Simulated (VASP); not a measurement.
The system is FeSe2.

```
Fe Se
1.0
     4.78850    0.00000    0.00000
     0.00000    5.77820    0.00000
     0.00000    0.00000    3.58210
Fe Se
2 4
Direct
  0.00000 0.00000 0.00000
  0.50000 0.50000 0.50000
  0.21480 0.36920 0.00000
  0.78520 0.63080 0.00000
  0.71480 0.13080 0.50000
  0.28520 0.86920 0.50000
```

Base run:

* Program: VASP 6.6.1
* Functional: PBEsol
* Potentials or basis: VASP PAW PBE potentials, release 64 (Fe, Se)
* Cutoff: 520 eV
* k mesh: 5 × 4 × 6
* Occupations: gaussian, width 0.05 eV
* Spin: collinear spin, antiferromagnetic start
* Starting moments: [3.0, -3.0, 0.0, 0.0, 0.0, 0.0] μB
* Hubbard terms: Fe d U = 4 eV

Its results: band gap on the k mesh none (metal or under the smearing width); pressure 16.9 GPa; net moment 0.00 μB per cell; site moments Fe +3.05, -3.05; Se +0.00, -0.00 μB; largest force 1.368 eV/Å.

Problem. The run is repeated on the same cell with these changes: spin from collinear spin, antiferromagnetic start to collinear spin, ferromagnetic start; moments at the start from [3.0, -3.0, 0.0, 0.0, 0.0, 0.0] to [3.0, 3.0, 0.0, 0.0, 0.0, 0.0]. What comes out?

Solution. Band gap on the k mesh none (metal or under the smearing width); pressure 10.1 GPa; net moment 4.00 μB per cell; site moments Fe +2.32; Se -0.12 μB; largest force 0.852 eV/Å.

Caveats: the PAW data sets were made with another functional, which shifts forces and pressure a little.

Of two timed runs behind this (PBEsol+U single point; inputs of 6 atoms), the shorter took 6.8 min of wall time and the longer 6.9 min, on one MPI rank of Intel Xeon Platinum 8259CL (Skylake/Cascade Lake). Launch command: `mpirun -np 1 vasp_std > vasp.out`. The hosts were shared with other jobs, which can slow a run.
